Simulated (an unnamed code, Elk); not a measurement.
# Density of states of NaH

```yaml
crystal:
  lattice:
    - [0.00000, 2.44000, 2.44000]
    - [2.44000, 0.00000, 2.44000]
    - [2.44000, 2.44000, 0.00000]
  atoms:
    - { symbol: Na, position: [0.00000, 0.00000, 0.00000] }
    - { symbol: H, position: [0.50000, 0.50000, 0.50000] }
```

The conventional cell has a = 4.880 Å, b = 4.880 Å, c = 4.880 Å, α = 90.00°, β = 90.00°, γ = 90.00°. Na (atom 1) has 6 H at 2.44 Å as nearest neighbours. H (atom 2) has 6 Na at 2.44 Å as nearest neighbours.

The cell is COD entry 9008680, as deposited and not checked against the literature; nothing was relaxed.

Level of theory: DFT, PBE, all-electron APW+lo, Dirac cores, scalar-relativistic bands in Elk 11.2.3 with local patches.

Numerical set-up: a Γ-centred 8×8×8 k mesh, Fermi–Dirac smearing of 0.0272 eV, R·Kmax = 8 on the mean sphere radius, lmax = 10, no spin polarisation; Elk's stock basis has no local orbital for empty d or f shells, so empty levels can lie too high; the unnamed code's LAPW agrees with Elk's plain run of this crystal within 0.15 eV in the gap (where the two part, Elk's levels and gaps are left out).

(1) Which of the resolved shells contributes most in the top eV of the valence band?

(2) Tabulate the density of states.

Results:

(1) H s, with 41 % of all states there; Na p follows with 3 %.

(2) States per eV and cell, averaged over 0.6 eV, from -3.8 to 5.8 eV, with energies (bin centres) from the valence-band top; empty bins are left out. The partial columns, the largest 4 alone, are parts inside the muffin-tin spheres by angular momentum, or the part between the spheres (interstitial), summed over atoms of an element.
| E (eV) | total | interstitial | H s | Na s | Na p |
| --- | --- | --- | --- | --- | --- |
| -3.6 | 0.01 | 0.01 | 0.00 | 0.00 | 0.00 |
| -3.1 | 0.14 | 0.09 | 0.04 | 0.01 | 0.00 |
| -2.5 | 0.27 | 0.17 | 0.07 | 0.02 | 0.00 |
| -1.9 | 0.40 | 0.25 | 0.12 | 0.02 | 0.01 |
| -1.3 | 0.65 | 0.38 | 0.22 | 0.02 | 0.02 |
| -0.8 | 1.14 | 0.63 | 0.45 | 0.02 | 0.04 |
| -0.2 | 0.86 | 0.45 | 0.37 | 0.01 | 0.02 |
| 3.9 | 0.05 | 0.04 | 0.00 | 0.01 | 0.00 |
| 4.5 | 0.36 | 0.28 | 0.01 | 0.05 | 0.01 |
| 5.0 | 1.28 | 0.99 | 0.05 | 0.10 | 0.08 |
| 5.6 | 0.84 | 0.62 | 0.07 | 0.07 | 0.04 |

Wall time of the runs with 2 atoms in the input: unnamed code, 4.1 s on one thread of Arm Neoverse V1. Some hosts were shared with other jobs. The unnamed code was a development build.
